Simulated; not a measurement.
**Varying the input for BaHI**

All trials start from this input:

```yaml
crystal:
  lattice:
    - [4.828, 0.0, 0.0]
    - [0.0, 4.828, 0.0]
    - [0.0, 0.0, 7.867]
  atoms:
    - { symbol: Ba, position: [0.0, 0.5, 0.19] }
    - { symbol: Ba, position: [0.5, 0.0, 0.81] }
    - { symbol: H, position: [0.0, 0.0, 0.0] }
    - { symbol: H, position: [0.5, 0.5, 0.0] }
    - { symbol: I, position: [0.0, 0.5, 0.68] }
    - { symbol: I, position: [0.5, 0.0, 0.32] }
basis:
  ecutwfc: 420
kpoints:
  mp_grid: { grid: [4, 4, 2] }
hamiltonian:
  xc: pbe
scf:
  occupations: { method: gaussian, width: 0.1 }
output:
  forces: true
  stress: true
  eigenvalues: true
```

Command:

```bash
dft run input.yaml --threads 1 --pin off --max-ram 1331MiB --backend cpu --events-out ev --progress --plain --runs-dir out
```

The run converges in 7 SCF iterations on 12 irreducible k-points: pressure -0.76 GPa, largest force 0.614 eV/Å, gap on the sampled k-points 2.37 eV.

The inputs are trials, many of them unsound on purpose. Their numbers show the effect of the settings and aren't properties of the material. Each trial's input is given as a difference from the reference's; energies are extrapolated to zero smearing where there is one, and pressure is positive in compression.

**Question.** Trial 1:

```diff
 basis:
-  ecutwfc: 420
+  ecutwfc: 500
 kpoints:
-  mp_grid: { grid: [4, 4, 2] }
+  mp_grid: { grid: [1, 1, 1] }
 hamiltonian:
-  xc: pbe
+  xc: r2scan
```

What does the program give?

**Answer.** The run converges in 7 SCF iterations on 1 irreducible k-point: pressure 4.42 GPa, largest force 1.765 eV/Å, gap on the sampled k-points 4.05 eV.

**Question.** Trial 2 (strained):

```diff
 crystal:
   lattice:
-    - [4.828, 0.0, 0.0]
-    - [0.0, 4.828, 0.0]
-    - [0.0, 0.0, 7.867]
+    - [4.9228451604, -0.2850412178, -0.2031602555]
+    - [-0.2850412178, 4.9900648245, -0.2431980967]
+    - [-0.3310401263, -0.3962799145, 7.7050609722]
 kpoints:
-  mp_grid: { grid: [4, 4, 2] }
+  mp_grid: { grid: [1, 1, 1] }
 scf:
-  occupations: { method: gaussian, width: 0.1 }
+  occupations: { method: fixed }
+  n_extra_bands: 2
```

How does this run end?

**Answer.** The run converges in 8 SCF iterations on 1 irreducible k-point: energy 466 meV per atom above the reference, pressure 3.82 GPa, largest force 1.772 eV/Å, gap on the sampled k-points 3.74 eV.

**Question.** Trial 3:

```diff
 basis:
-  ecutwfc: 420
+  ecutwfc: high
 kpoints:
+  band_path: { path: [VBM, CBM], npoints: 5 }
 hamiltonian:
-  xc: pbe
+  xc: rpbe
 scf:
-  occupations: { method: gaussian, width: 0.1 }
+  occupations: { method: fermi_dirac }
+  max_iter: 76
+magnetization:
+  magnetic_field: [0, 0, 5]
```

How does this run end?

**Answer.** The program refuses the input:

```text
Error: YAML parse error: error: line 14 column 12: expected `<number> [<unit>]`, got `high`
```

Next try, with these keys changed back:

```diff
 basis:
-  ecutwfc: high
+  ecutwfc: 420
```

The program refuses the input:

```text
Error: inconsistent input (magnetization.spin_polarized): false but per-atom `spin:`, `per_species`, `initial_magnetization`, `magnetic_field`, or `spin_locking` is set
```

**Question.** Trial 4:

```diff
 basis:
-  ecutwfc: 420
+  ecutwfc: 520
+  xc_grid: 3
 kpoints:
-  mp_grid: { grid: [4, 4, 2] }
+  mp_grid: { grid: [2, 2, 1] }
+  band_path: { path: [[0, 0, 0], [0.5, 0, 0], [0.5, 0.5, 0.5]], npoints: 4 }
 hamiltonian:
-  xc: pbe
+  xc: lda
 scf:
-  occupations: { method: gaussian, width: 0.1 }
+  occupations: { method: methfessel_paxton, width: 0.14 }
```

What does the program give?

**Answer.** The run converges in 6 SCF iterations on 3 irreducible k-points: pressure -2.53 GPa, largest force 0.292 eV/Å, gap on the sampled k-points 2.99 eV.

**Question.** Trial 5:

```diff
 kpoints:
-  mp_grid: { grid: [4, 4, 2] }
+  mp_grid: { grid: [2, 2, 1] }
 hamiltonian:
-  xc: pbe
+  xc: rpbe
 scf:
-  occupations: { method: gaussian, width: 0.1 }
+  occupations: { method: methfessel_paxton, width: 0.24 }
```

What does the program give?

**Answer.** The run converges in 7 SCF iterations on 3 irreducible k-points: pressure 1.59 GPa, largest force 0.424 eV/Å, gap on the sampled k-points 3.32 eV. Forces of RPBE on these PAW sets can be off by 10 %.

**Question.** Trial 6:

```diff
 basis:
-  ecutwfc: 420
+  ecutwfc: 460
```

What does the program give?

**Answer.** The run converges in 7 SCF iterations on 12 irreducible k-points: energy 0.55 meV per atom below the reference, pressure -0.76 GPa, largest force 0.614 eV/Å, gap on the sampled k-points 2.37 eV.

**Question.** Trial 7 (volume scaled):

```diff
 crystal:
   lattice:
-    - [4.828, 0.0, 0.0]
-    - [0.0, 4.828, 0.0]
-    - [0.0, 0.0, 7.867]
+    - [4.8004848199, 0.0, 0.0]
+    - [0.0, 4.8004848199, 0.0]
+    - [0.0, 0.0, 7.822165302]
 kpoints:
-  mp_grid: { grid: [4, 4, 2] }
+  mp_grid: { kspacing: 0.84 }
 hamiltonian:
+  dispersion: d4
```

How does this run end?

**Answer.** The run converges in 6 SCF iterations on 3 irreducible k-points: pressure -0.48 GPa, largest force 0.457 eV/Å, gap on the sampled k-points 3.18 eV.

**Question.** Trial 8:

```diff
 basis:
-  ecutwfc: 420
+  ecutwfc: 200
 scf:
+  mixing:
+    algorithm: msr1
+    beta: 0.13
+    ndim: 4
+    preconditioner: local_kerker
+  max_iter: 97
```

What does the program give?

**Answer.** The run converges in 8 SCF iterations on 12 irreducible k-points: energy 3.22 eV per atom above the reference, pressure -0.71 GPa (unreliable at so low a cutoff), largest force 0.498 eV/Å (unreliable too), gap on the sampled k-points 2.41 eV. It warns that the cutoff lies under the recommended one, 420 eV for these potentials.

Wall times with 6 atoms in the input, where recorded: PBE+D4 single point, 4.9 s; RPBE single point, 6 s; LDA single point, 10 s; PBE single point (4 runs), 4.4 to 16 s each; r2SCAN single point, 14 s. They ran on one thread (processor not recorded). This isn't a like-for-like benchmark. The program was a development build.
